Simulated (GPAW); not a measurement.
Runs of GPAW 26.7.0 on MnS. The structure is cubic, space group F-43m (No. 216). The conventional cell has a = 4.947 Å, b = 4.947 Å, c = 4.947 Å, α = 90.00°, β = 90.00°, γ = 90.00°. Around Mn (site symmetry -43m) lie 4 S at 2.14 Å. S (site symmetry -43m) has 4 Mn at 2.14 Å as nearest neighbours. The cell is a database's computed one.

| task | level | potentials or basis | spin | U | cell | k mesh | cutoff (eV) | smearing | maxiter | band path | band points | optimizer | fmax | mesh quality | gap on the mesh (eV) | pressure (GPa) | moment (μB) |
| --- | --- | --- | --- | --- | --- | --- | --- | --- | --- | --- | --- | --- | --- | --- | --- | --- | --- |
| band structure | LDA | PAW data sets generated in the run's folder for this functional, pw | collinear, ferromagnetic start | - | as given | 8 × 8 × 8 | 600 | fermi-dirac 0.05 eV | 150 | GXWKGLUWLK,UX | 100 | - | - | not flagged | - | -7.3 | 0.23 |
| single point | PBEsol+D4+U | PAW data sets generated in the run's folder for this functional, pw | collinear, ferromagnetic start | Mn d U = 4.5 eV | as given | 9 × 9 × 9 | 600 | fermi-dirac 0.1 eV | 150 | - | - | - | - | not flagged | none | 50.8 | 4.55 |
| relaxation of cell and atoms | PBEsol+D4 | PAW data sets generated in the run's folder for this functional, pw | collinear, ferromagnetic start | - | relaxed | 9 × 9 × 9 | 600 | fermi-dirac 0.05 eV | 150 | - | - | FIRE | 0.02 eV/Å | not flagged | none | 0.2 | (b) |
| band structure | PBEsol+U | PAW data sets generated in the run's folder for this functional, pw | collinear, ferromagnetic start | Mn d U = 4 eV | as given | 9 × 9 × 9 | 600 | fermi-dirac 0.05 eV | 150 | GXWKGLUWLK,UX | 100 | - | - | not flagged | - | 49.9 | 4.43 |
| single point | HSE06 | GPAW PAW data sets (gpaw-data 1.2.1), pw | collinear, ferromagnetic start | - | as given | 3 × 3 × 3 | 500 | fermi-dirac 0.05 eV | 60 | - | - | - | - | coarse | none | - | 3.67 |
| electron localisation function | r2SCAN+D3(BJ)+U | GPAW PAW data sets (gpaw-data 1.2.1), pw | collinear, zero start | Mn d U = 4 eV | as given | 9 × 9 × 9 | 600 | improved-tetrahedron-method | 150 | - | - | - | - | not flagged | none | (a) | 0.00 |
| band structure | LDA | the program's PAW data sets (release 1.2.1) made for this functional, pw | collinear, ferromagnetic start | - | as given | 9 × 9 × 9 | 600 | fermi-dirac 0.05 eV | 150 | GXWKGLUWLK,UX | 100 | - | - | not flagged | - | (c) | 0.12 |
| band structure | r2SCAN | GPAW PAW data sets (gpaw-data 1.2.1), pw | collinear, ferromagnetic start | - | as given | 9 × 9 × 9 | 600 | fermi-dirac 0.05 eV | 150 | GXWKGLUWLK,UX | 60 | - | - | not flagged | - | 32.5 | 3.58 |

Question: Fill in the values left out.

Answer: (a) 13.6; (b) 0.17; (c) -7.2.

Caveats: some runs use coarse meshes; semilocal functionals often make such compounds metallic where correlation or magnetic order opens a gap, which also shifts bond lengths (some runs); a cell with one magnetic atom can't hold antiferromagnetic order, which such compounds often take (some runs); the moment fell far below its start of 4 μB, so a state of higher moment may lie lower in energy (some runs); the pressure on the cell as given is tens of GPa (some runs); pairwise dispersion overbinds metals, which lowers pressure and volume (some runs); the PAW data sets were made with another functional, which shifts forces and pressure a little (some runs); each step starts from the last one's moments, so a moment once lost doesn't come back (some runs).

A k mesh can miss the band edges.

A gap of «none» marks a metal or a gap under the smearing width.

Not every run made on this cell is shown here.

Timing: 7 of the runs behind this (GPAW; inputs of 2 atoms) needed 31 s to 4.9 min of wall time each (median 1.7 min), on 1 to 4 threads or MPI ranks of various Arm Neoverse processors. Of these: PBEsol+D4+U single point, 31 s on one thread; PBEsol+U band structure, 70 s on one thread; LDA band structure, 70 s on one thread; HSE06 single point, 2.9 min on 4 MPI ranks; r2SCAN band structure, 4.6 min on one thread; PBEsol+D4 cell relaxation, 4.9 min on one thread. This isn't a like-for-like benchmark. The hosts were shared with other jobs.
